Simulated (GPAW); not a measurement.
# Cr (Im-3m) in GPAW: a series of runs, part 2 of 2

GPAW 26.7.0.

## 3. Equation of state, PBEsol, collinear spin, ferromagnetic start

The input, run.py:

```python
from ase.eos import EquationOfState
from ase.io import Trajectory, read
from ase.units import GPa
from gpaw import GPAW, PW, setup_paths

setup_paths.insert(0, '.')

atoms = read('Cr.cif')
atoms.set_initial_magnetic_moments([3.0])

traj = Trajectory('eos.traj', 'w')
volumes, energies = [], []
for x in [0.94, 0.96, 0.98, 1.0, 1.02, 1.04, 1.06]:
    a = atoms.copy()
    a.set_cell(atoms.cell * x**(1 / 3), scale_atoms=True)
    calc = GPAW(mode=PW(600),
                xc='PBEsol',
                kpts={'size': (10, 10, 10), 'gamma': True},
                occupations={'name': 'fermi-dirac', 'width': 0.05},
                nbands=11,
                convergence={'density': 1e-05, 'energy': 1e-05},
                maxiter=150,
                txt=f'eos-{x:.2f}.txt')
    a.calc = calc
    energies.append(a.get_potential_energy(force_consistent=True))
    volumes.append(a.get_volume())
    p = -a.get_stress()[:3].mean() / GPa
    calc.write(f'eos-{x:.2f}.gpw')
    traj.write(a)
    print(f'{x:.2f} {volumes[-1]:10.4f} A^3 {energies[-1]:14.6f} eV {p:9.3f} GPa', flush=True)

v0, e0, B = EquationOfState(volumes, energies, eos='birchmurnaghan').fit()
print(f'V0 = {v0:.4f} A^3, E0 = {e0:.6f} eV, B0 = {B / GPa:.2f} GPa')
```

The input, Cr.cif:

```cif
data_Cr
_cell_length_a 2.57114226
_cell_length_b 2.57114226
_cell_length_c 2.57114226
_cell_angle_alpha 109.47122063
_cell_angle_beta 109.47122063
_cell_angle_gamma 109.47122063
_space_group_name_H-M_alt 'P1'
_space_group_name_Hall 'P 1'
_space_group_IT_number 1
loop_
_space_group_symop_operation_xyz
'x,y,z'
loop_
_atom_site_label
_atom_site_type_symbol
_atom_site_symmetry_multiplicity
_atom_site_Wyckoff_symbol
_atom_site_fract_x
_atom_site_fract_y
_atom_site_fract_z
_atom_site_occupancy
Cr1 Cr 1 a 0.0000000000 0.0000000000 0.0000000000 1
```

Potentials or basis: PAW data sets generated in the run's folder for this functional, pw.

Started as:

```console
$ gpaw-setup -f PBEsol Cr
$ OMP_NUM_THREADS=1 python run.py
```

The program printed:

```text
__  _  _
 | _ |_)|_||  |
 |__||  | ||/\| - 26.7.0

Input parameters:
  mode=PW(ecut=600.0),
  convergence={'density': 1e-05, 'energy': 1e-05},
  kpts=MonkhorstPack(size=(10, 10, 10), gamma=True),
  maxiter=150,
  nbands=11,
  occupations=Occupations(name='fermi-dirac', width=0.05),
  xc=XC(name='PBEsol')

Diagonalizing LCAO Hamiltonian
Converting LCAO to pw mode

       Cr

Atoms  # Å, Bohr magnetons
|   | symbol |        x |        y |        z |    initial magnetic moments |
|---|--------|----------|----------|----------|-----------------------------|
| 0 |     Cr | 0.000000 | 0.000000 | 0.000000 | ( 0.0000,  0.0000,  3.0000) |

Unit cell  # Å
| periodic |         x |         y |        z |  lengths |     angles |
|----------|-----------|-----------|----------|----------|------------|
|      yes |  2.518655 |  0.000000 | 0.000000 | 2.518655 | 109.471221 |
|      yes | -0.839552 |  2.374611 | 0.000000 | 2.518655 | 109.471221 |
|      yes | -0.839552 | -1.187305 | 2.056473 | 2.518655 | 109.471221 |

Number of symmetries: 48
Symmetry operations  # r_c * U_cc + t_c -> r_c
|    | kind |            matrix            |
|----|------|------------------------------|
|  0 |  σ   |  1, 1, 1,  0, 0,-1,  0,-1, 0 |
|  1 |  C4  |  1, 1, 1,  0, 0,-1, -1, 0, 0 |
|  2 |  C2  |  1, 1, 1,  0,-1, 0,  0, 0,-1 |
|  3 |  S6  |  1, 1, 1,  0,-1, 0, -1, 0, 0 |
|  4 |  S6  |  1, 1, 1, -1, 0, 0,  0, 0,-1 |
|  5 |  C4  |  1, 1, 1, -1, 0, 0,  0,-1, 0 |
|  6 |  E   |  1, 0, 0,  0, 1, 0,  0, 0, 1 |
|  7 |  σ   |  1, 0, 0,  0, 1, 0, -1,-1,-1 |
|  8 |  σ   |  1, 0, 0,  0, 0, 1,  0, 1, 0 |
|  9 |  C3  |  1, 0, 0,  0, 0, 1, -1,-1,-1 |
| 10 |  C3  |  1, 0, 0, -1,-1,-1,  0, 1, 0 |
| 11 |  σ   |  1, 0, 0, -1,-1,-1,  0, 0, 1 |
| 12 |  σ   |  0, 1, 0,  1, 0, 0,  0, 0, 1 |
| 13 |  C2  |  0, 1, 0,  1, 0, 0, -1,-1,-1 |
| 14 |  C3  |  0, 1, 0,  0, 0, 1,  1, 0, 0 |
| 15 |  S4  |  0, 1, 0,  0, 0, 1, -1,-1,-1 |
| 16 |  S4  |  0, 1, 0, -1,-1,-1,  1, 0, 0 |
| 17 |  C3  |  0, 1, 0, -1,-1,-1,  0, 0, 1 |
| 18 |  C3  |  0, 0, 1,  1, 0, 0,  0, 1, 0 |
| 19 |  S4  |  0, 0, 1,  1, 0, 0, -1,-1,-1 |
| 20 |  σ   |  0, 0, 1,  0, 1, 0,  1, 0, 0 |
| 21 |  C3  |  0, 0, 1,  0, 1, 0, -1,-1,-1 |
| 22 |  C2  |  0, 0, 1, -1,-1,-1,  1, 0, 0 |
| 23 |  S4  |  0, 0, 1, -1,-1,-1,  0, 1, 0 |
| 24 |  C4  |  0, 0,-1,  1, 1, 1,  0,-1, 0 |
| 25 |  σ   |  0, 0,-1,  1, 1, 1, -1, 0, 0 |
| 26 |  S6  |  0, 0,-1,  0,-1, 0,  1, 1, 1 |
| 27 |  C2  |  0, 0,-1,  0,-1, 0, -1, 0, 0 |
| 28 |  C4  |  0, 0,-1, -1, 0, 0,  1, 1, 1 |
| 29 |  S6  |  0, 0,-1, -1, 0, 0,  0,-1, 0 |
| 30 |  S6  |  0,-1, 0,  1, 1, 1,  0, 0,-1 |
| 31 |  C4  |  0,-1, 0,  1, 1, 1, -1, 0, 0 |
| 32 |  C4  |  0,-1, 0,  0, 0,-1,  1, 1, 1 |
| 33 |  S6  |  0,-1, 0,  0, 0,-1, -1, 0, 0 |
| 34 |  σ   |  0,-1, 0, -1, 0, 0,  1, 1, 1 |
| 35 |  C2  |  0,-1, 0, -1, 0, 0,  0, 0,-1 |
| 36 |  C2  | -1, 0, 0,  1, 1, 1,  0, 0,-1 |
| 37 |  S6  | -1, 0, 0,  1, 1, 1,  0,-1, 0 |
| 38 |  S6  | -1, 0, 0,  0, 0,-1,  1, 1, 1 |
| 39 |  C2  | -1, 0, 0,  0, 0,-1,  0,-1, 0 |
| 40 |  C2  | -1, 0, 0,  0,-1, 0,  1, 1, 1 |
| 41 |  i   | -1, 0, 0,  0,-1, 0,  0, 0,-1 |
| 42 |  S4  | -1,-1,-1,  1, 0, 0,  0, 1, 0 |
| 43 |  C3  | -1,-1,-1,  1, 0, 0,  0, 0, 1 |
| 44 |  C3  | -1,-1,-1,  0, 1, 0,  1, 0, 0 |
| 45 |  σ   | -1,-1,-1,  0, 1, 0,  0, 0, 1 |
| 46 |  S4  | -1,-1,-1,  0, 0, 1,  1, 0, 0 |
| 47 |  C2  | -1,-1,-1,  0, 0, 1,  0, 1, 0 |

BZ-sampling:
  Number of BZ points: 1000
  Number of IBZ points: 47

  Monkhorst-Pack size: [10, 10, 10]
  Monkhorst-Pack shift: [0.05, 0.05, 0.05]

K-points  # in reciprocal-cell coordinates
|     |                                coordinates |     weight |
|-----|--------------------------------------------|------------|
|   0 | (  0.00000000,   0.00000000,   0.00000000) | 0.00100000 |
|   1 | (  0.10000000,   0.00000000,   0.00000000) | 0.01200000 |
|   2 | (  0.10000000,   0.10000000,  -0.10000000) | 0.00600000 |
|   3 | (  0.20000000,   0.00000000,  -0.10000000) | 0.02400000 |
|   4 | (  0.20000000,   0.00000000,   0.00000000) | 0.01200000 |
|   5 | (  0.20000000,   0.10000000,  -0.10000000) | 0.02400000 |
|   6 | (  0.20000000,   0.20000000,  -0.20000000) | 0.00600000 |
|   7 | (  0.30000000,  -0.10000000,  -0.10000000) | 0.00800000 |
|   8 | (  0.30000000,   0.00000000,  -0.10000000) | 0.04800000 |
|   9 | (  0.30000000,   0.00000000,   0.00000000) | 0.01200000 |
| ... |                                            |            |
|  46 | (  0.50000000,   0.50000000,   0.50000000) | 0.00100000 |

Plane wave coefficients: 420
Cutoff: 600.0 eV

Spin-components: 2 (collinear spins)
Bands:           11
Projectors:      6
Spin-degeneracy: 1
Datatype:        complex128

Parallelization:
  kpt:    1
  domain: 1
  band:   1

Density:
  Valence electrons: 6.0
  Components: 2
  Grid points: [15 15 15]
  Charge: 0.0  # |e|

Potential:
  Grid points: [15 15 15]

species:
  Cr:
    name:    Chromium
    Z:       24.0
    valence: 6
    core:    18
    charge:  0.0  # [|e|]
    compensation charges:
      type: gauss
      rc: 0.35  # [Å]
      lmax: 2
    cutoffs:
      filter: 2.14  # [Å]
      core: 3.04  # [Å]
    projectors
    | kind |    occ | energy [eV] | rcut [Å] |
    |------|--------|-------------|----------|
    |   4s |  1.000 |      -4.015 |    1.164 |
    |   4p |  0.000 |      -0.955 |    1.217 |
    |   3d |  5.000 |      -2.928 |    1.111 |
    |    s |        |      23.196 |    1.164 |
    |    p |        |      26.257 |    1.217 |
    |    d |        |      24.283 |    1.111 |

    Using partial waves for Cr as LCAO basis

Reference energy: -28553.124111  # eV

eigensolver:
  PPCG
  Converge bands: occupied
  niter=2

density mixing:
  MSR1-Mixer
  Pratt-step length: 0.05
  Maximum mixing coefficient: 0.75
  Old densities: 10
  SVD Regularization: 0.005
  Good broyden scale: 1.0
  Trust region scale: 1.0
  Backstep threshold: 4.0
  History deletion threshold: 6.0
  Fourier metric: weight=20.0, sigma=0.015

occupation numbers:
  Fermi-Dirac:
    width: 0.0500  # eV

poisson solver:
  ecut: 4800.0  # eV

xc functional:
  name: PBEsol with 2 nearest neighbor stencil

convergence criteria:
- Maximum integral of absolute [dens]ity change: 1e-05 electrons / valence electron
- Maximum [total energy] change in last 3 cyles: 1e-05 eV / valence electron
- Maximum integral of absolute [eigenst]ate change: 4e-08 eV^2 / valence electron
maximum number of iterations: 150

SCF iterations
|iter     | |      energy | eigst |  dens |  magmom |
|---------|-|-------------|-------|-------|---------|
|iter:   1| |   -9.024053 | -0.17 |       |  +2.9979|
|iter:   2| |   -9.065451 | -1.92 | -0.41 |  +2.9062|
|iter:   3| |   -9.819215 | -1.58 | -0.43 |  +1.2107|
|iter:   4| |   -9.964576 | -1.94 | -0.76 |  -0.2295|
|iter:   5| |   -9.986415 | -2.45 | -1.30 |  +0.1894|
|iter:   6| |   -9.987064 | -3.90 | -1.52 |  +0.1364|
|iter:   7| |   -9.989051 | -3.45 | -1.69 |  +0.0156|
|iter:   8| |   -9.989184 | -4.97 | -2.34 |  +0.0010|
|iter:   9| |   -9.989250 | -4.92 | -2.58 |  -0.0019|
|iter:  10| |   -9.989250 | -6.80 | -3.45 |  -0.0008|
|iter:  11| |   -9.989249c| -7.84c| -3.87 |  -0.0000|
|iter:  12| |   -9.989249c| -8.30c| -4.95 |  -0.0000|
|iter:  13| |   -9.989249c| -9.13c| -5.51c|  -0.0000|

Converged in 13 steps
Energy contributions relative to reference atoms: (reference = -28553.124111)

Energy contributions:
  Kinetic:         -22.267164
  Coulomb:          15.100749
  Zero:              0.208055
  External:          0.000000
  Xc:               -3.026702
  Entropy:          -0.008374
  Spinorbit:         0.000000
  ----------------------------
  Free energy:      -9.993436
  Extrapolated:     -9.989249

dipole moment: (-2.084315, -2.947667, -5.105508)  # |e|*Ang

Total magnetic moment: (0.000000, 0.000000, -0.000005)

Local magnetic moments
|        x |        y |         z |
|----------|----------|-----------|
| 0.000000 | 0.000000 | -0.000004 |  # Cr   0

Fermi level: 10.245
Eigenvalues  # (at kpt = [0.000, 0.000, 0.000])
| band index |      eig [eV] | occ [0-1] |      eig [eV] | occ [0-1] |
|------------|---------------|-----------|---------------|-----------|
|          0 |         2.654 |     1.000 |         2.654 |     1.000 |
|          1 |         9.380 |     1.000 |         9.380 |     1.000 |
|          2 |         9.380 |     1.000 |         9.380 |     1.000 |
|          3 |         9.380 |     1.000 |         9.380 |     1.000 |
|          4 |        11.197 |     0.000 |        11.197 |     0.000 |
|          5 |        11.197 |     0.000 |        11.197 |     0.000 |
|          6 |        21.857 |     0.000 |        21.857 |     0.000 |
|          7 |        21.857 |     0.000 |        21.857 |     0.000 |
|          8 |        21.857 |     0.000 |        21.857 |     0.000 |
|          9 |        31.978 |     0.000 |        31.938 |     0.000 |
|         10 |        32.860 |     0.000 |        32.860 |     0.000 |

No gap
No difference between direct/indirect transitions

Stress tensor  # eV/Ang^3
|         x |         y |         z |
|-----------|-----------|-----------|
|  0.141888 | -0.000000 | -0.000000 |
| -0.000000 |  0.141888 | -0.000000 |
| -0.000000 | -0.000000 |  0.141888 |

# Writing to eos-0.94.gpw (mode='')
```

What came out:

```
Equilibrium volume : 11.16 Å³/atom (rough: see the caveat)
Bulk modulus       : 283 GPa (rough)
```

Energy against volume, from the lowest point:
```
volume (Å³/atom)  energy (meV/atom)
          12.299               0.00
          12.561              39.13
          12.823              83.72
          13.084             133.02
          13.346             186.56
          13.608             243.82
          13.870             304.17
```

Caveat: the minimum lies near or beyond the end of the volumes run.
